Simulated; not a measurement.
**ZnPt$_{3}$: how the free axis answers a strain**

ZnPt$_{3}$, Pm-3m, a = 3.875 Å. The structure is a COD entry; whether it is the stable form wasn't checked. The program: PBEsol, PAW, 420 eV, Γ-centred 14×14×14 mesh on 4 atoms, Gaussian smearing 0.10 eV; no spin polarisation. Series: uniaxial strain along a, with b, c and atoms relaxed; x is the strain in per cent. y is the change of c in per cent of 3.875 Å.

```
x (%) y (%)
 -3.0   1.30
 -2.0   0.84
 -1.0      ?
  0.0   0.00
  1.0  -0.39
  2.0  -0.77
  3.0  -1.12
```

Fit y = c1 x + c2 x² to the other rows, say what c1 measures, and predict the missing y.

Least squares on the rows shown. y = −0.4030 x + 0.009810 x². So −c1 = 0.403 is Poisson's ratio for this pair of axes. At x = -1.0 the fit asked for gives 0.41 %. The run gave 0.41 %, the same to the digits shown.

Spin–orbit coupling is left out, which can shift energies with elements as heavy as these.

Wall times with 4 atoms in the input, where recorded: PBEsol single point, 13 s on one thread of Arm Neoverse V1; PBEsol cell relaxation (6 runs), 2 to 2.6 min each on one thread of Arm Neoverse V2. This isn't a like-for-like benchmark. The hosts were shared, and the program was a development build.
